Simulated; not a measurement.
I need the levels without and with spin-orbit coupling of InP, space group P6_3mc. Use the program, Python API. Use (first run): PBEsol, PAW, cutoff 450 eV, 6×6×4 k-points, fixed occupations.

```xyz
4
Lattice="4.1681 0.0000 0.0000 -2.0841 3.6097 0.0000 0.0000 0.0000 6.8400" Properties=species:S:1:pos:R:3 pbc="T T T"
In    2.0841    1.2032    3.4213
In    0.0000    2.4065    0.0013
P     2.0841    1.2032    5.9837
P     0.0000    2.4065    2.5637
```

`run_soc.py`:
```python
"""Levels of InP without and with spin-orbit coupling."""

import dft

xtal = (
    dft.Lattice.from_parameters(4.168111, 4.168111, 6.83999, alpha=90.0, beta=90.0, gamma=120.0)
    .atom("In", (2 / 3, 1 / 3, 0.5002))
    .atom("In", (1 / 3, 2 / 3, 0.0002))
    .atom("P", (2 / 3, 1 / 3, 0.8748))
    .atom("P", (1 / 3, 2 / 3, 0.3748))
)

calc = (
    xtal.calculation()
    .functional("PBEsol")
    .basis(450)
    .kpoints(6, 6, 4)
    .occupations(dft.OccupationsMethod.FIXED)
    .band_table()
)
for label, variant in (("scalar-relativistic", calc), ("spin-orbit", calc.spin(soc=True))):
    data = variant.run(threads=1).report
    zero = data["band_edges_ev"][0] if data.get("band_edges_ev") else data["fermi_energy_ev"]
    near = [round(e - zero, 3) for e in data["eigenvalues_ev"][0] if abs(e - zero) < 2]
    print(label)
    print("  band edges (eV):", [round(e, 3) for e in data.get("band_edges_ev") or []] or "none reported")
    print("  levels at k =", data["kpoints_frac"][0], "within 2 eV of the zero:", near)
```

Output of `python run_soc.py`:
```text
scalar-relativistic
  band edges (eV): [6.665, 7.223]
  levels at k = [0.0, 0.0, 0.0] within 2 eV of the zero: [-1.018, -1.018, -0.107, -0.0, 0.0, 0.559, 1.095]
spin-orbit
  band edges (eV): [6.693, 7.224]
  levels at k = [0.0, 0.0, 0.0] within 2 eV of the zero: [-1.108, -1.108, -0.995, -0.995, -0.163, -0.163, -0.04, -0.04, -0.0, 0.0, 0.532, 0.532, 1.067, 1.067]
```

Reading the output:
- The computed bands are complete only to about 3.2 eV above the Fermi level.
- The structure comes from a database of computed cells and needn't be a stable or known phase.
- Gaps and levels are Kohn-Sham values on a finite set of k-points.
- With spin-orbit coupling each level holds one electron and, with inversion or at time-reversal points, comes in pairs; a window in energy can cut a split set.
- Finished in 20 s on 1 thread of Intel(R) Xeon(R) Processor @ 2.30GHz, with other jobs on the host, peak memory 0.79 GiB.
